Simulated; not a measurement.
A run of the program is set up as follows.

File input.yaml:

```yaml
crystal:
  lattice:
    - [3.43, 0.0, 0.0]
    - [-1.715, 2.970467135, 0.0]
    - [0.0, 0.0, 12.71]
  atoms:
    - { symbol: Ta, position: [0.0, 0.0, 0.75] }
    - { symbol: Ta, position: [0.0, 0.0, 0.25] }
    - { symbol: Se, position: [0.6666666667, 0.3333333333, 0.882] }
    - { symbol: Se, position: [0.3333333333, 0.6666666667, 0.382] }
    - { symbol: Se, position: [0.6666666667, 0.3333333333, 0.618] }
    - { symbol: Se, position: [0.3333333333, 0.6666666667, 0.118] }
hamiltonian:
  xc: pbesol
  pseudopotentials: { kind: paw }
kpoints:
  mp_grid: { grid: [7, 7, 2] }
scf:
  occupations: { method: fermi_dirac, width: 0.05 }
output:
  forces: true
  stress: true
  eigenvalues: true
relax:
  f_tol: 0.01
  max_steps: 40
  cell: { stress_tol: 0.05, p_target: 20.0 }
```

Potentials or basis: built-in PAW.

Launch:

```sh
$ dft run input.yaml --threads 2 --pin off --max-ram 5632MiB --backend cpu --events-out ev --progress --plain --runs-dir out
```

Predict the relaxed volume.

16.96 Å³/atom.

Estimate the relaxed cell.

a = 3.238 Å, b = 3.238 Å, c = 11.209 Å, α = 90.00°, β = 90.00°, γ = 120.00°.

Final structure:
```
Ta Se
1.0
     3.23790    0.00000    0.00000
    -1.61895    2.80411    0.00000
     0.00000    0.00000   11.20877
Ta Se
2 4
Direct
  0.00000 0.00000 0.75000
  0.00000 0.00000 0.25000
  0.66667 0.33333 0.90011
  0.33333 0.66667 0.40011
  0.66667 0.33333 0.59989
  0.33333 0.66667 0.09989
```

Caveat: the volume moved by over 15 %; this functional lacks dispersion, which binds the layers, so the pressure and a relaxed spacing across them are unreliable; the PAW data sets come from PBE, with cores solved anew for the run's functional, which leaves a small shift of forces and pressure. Spin-orbit coupling is left out, which matters for the levels of Ta.

Time and hardware: the PBEsol cell relaxation behind this (6 atoms in its input) took 7.9 s (wall time) on 2 threads of AMD EPYC 9R45 (Zen 5), with a peak memory of 0.55 GiB. The host was shared with other jobs. The program was a development build.
